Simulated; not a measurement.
Theory: DFT PBE, scalar-relativistic, plane waves, PAW.

Cutoff 420 eV; k points 8×8×8 on the computed 4-atom cell (Γ-centred); Gaussian smearing, width 0.10 eV; no spin polarisation.

```yaml
crystal:
  lattice:
    - [0.00000, 3.70596, 3.70596]
    - [3.70596, 0.00000, 3.70596]
    - [3.70596, 3.70596, 0.00000]
  atoms:
    - { symbol: Ga, position: [0.00000, 0.00000, 0.00000] }
    - { symbol: Sn, position: [0.25000, 0.25000, 0.25000] }
    - { symbol: Sn, position: [0.75000, 0.75000, 0.75000] }
    - { symbol: Sn, position: [0.54296, 0.51166, 0.46236] }
```

Q: Is this geometry at equilibrium? Which atom feels the largest force?

A: It isn't. Atom 4 (Sn) feels (0.33, -0.07, -0.66) eV/Å, 0.741 eV/Å in size.

Q: Give all forces and the stress.

A:
```csv
atom,Fx,Fy,Fz
Ga1,-0.072,0.014,0.156
Sn2,-0.154,0.140,0.263
Sn3,-0.107,-0.085,0.240
Sn4,0.333,-0.069,-0.659
```
Stress (GPa, compression positive):
```
 1.48 -0.03 -0.32
-0.03  1.63  0.07
-0.32  0.07  0.99
```

Cost: the PBE single point behind this (4 atoms in its input) took 3 min of wall time on one thread (processor not recorded). Command: `dft run input.yaml --threads 1 --pin off --max-ram 1331MiB --backend cpu --events-out ev --progress --plain --runs-dir out`. The program was a development build.
